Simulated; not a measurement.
Runs of the program on Cr. The typed cell holds 1 atom: a = 2.564 Å, b = 2.575 Å, c = 2.614 Å, α = 60.73°, β = 61.16°, γ = 60.86°. This isn't the form of Cr at room conditions, which is bcc.

```csv
spin,fixed moment (μB),k mesh,pressure (GPa),moment (μB)
off,-,12 × 12 × 12,(a),-
"collinear, ferromagnetic start",2.2,10 × 10 × 10,12.7,2.20
"collinear, ferromagnetic start",0.8,10 × 10 × 10,-7.3,0.80
"collinear, ferromagnetic start",1.5,10 × 10 × 10,0.3,1.50
"collinear, ferromagnetic start",3.0,10 × 10 × 10,32.8,3.00
```

Alike in all rows: task single point; level PBE; potentials or basis built-in PAW; cell sheared at random, sigma 0.01, atoms nudged by 0.01 Å; cutoff (eV) 420; smearing fermi-dirac 0.05 eV.

Q: Estimate the missing entries.

A: (a) -10.2.

Caveats: the total moment is fixed, so each spin has its own Fermi level (some runs); the thresholds are loose for stress (some runs); the pressure on the cell as given is tens of GPa (some runs).

Run times: 5 timed runs behind this (PBE single point) took 2.8 to 6.7 s of wall time each (median 5.4 s), on 2 threads of Arm Neoverse V2. The hosts were shared, and the program was a development build.
